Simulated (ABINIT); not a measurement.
**ZrO2 in ABINIT: the effect of functional**

ZrO2:

```
Zr O
1.0
     0.00000    2.54507    2.54507
     2.54507    0.00000    2.54507
     2.54507    2.54507    0.00000
Zr O
1 2
Cartesian
  0.0000 0.0000 0.0000
  3.8176 3.8176 3.8176
  1.2725 1.2725 1.2725
```

Measurements of this composition are mostly on another form, of space group No. 14.

Alike in all runs:

| Property | Result |
| --- | --- |
| Program | ABINIT 10.8.3 (patched build) |
| Task | band structure |
| k mesh | 9 × 9 × 9 |
| Occupations | fermi-dirac, width 0.05 eV |
| Spin | no spin polarisation |

One run gave: gap on the mesh 3.93 eV; pressure -1.2 GPa. Which functional did it use?
A. r2SCAN
B. LDA
C. PBEsol
D. PBE

A.

| functional | potentials or basis | cutoff | gap on the mesh (eV) | pressure (GPa) |
| --- | --- | --- | --- | --- |
| PBE | JTH PAW PBE v2.0 | 626 eV | 3.40 | 3.1 |
| LDA | JTH PAW LDA v2.0 | 626 eV | 3.29 | -10.1 |
| PBEsol | JTH PAW PBE v2.0 | 626 eV | 3.33 | -4.3 |
| r2SCAN | JTH PAW PBE v2.0 | 762 eV | 3.93 | -1.2 |

Caveats: the PAW data sets were made with another functional, which shifts forces and pressure a little (some runs).

A k mesh can miss the band edges.

Wall-clock times with 3 atoms in the input: LDA band structure, 48 s; PBE band structure, 51 s; PBEsol band structure, 55 s; r2SCAN band structure, 4.7 min. They ran on one thread of Arm Neoverse V2. Launch command: `abinit run.abi > log 2>&1`. Each time covers all that its run computed. The hosts were shared with other jobs.
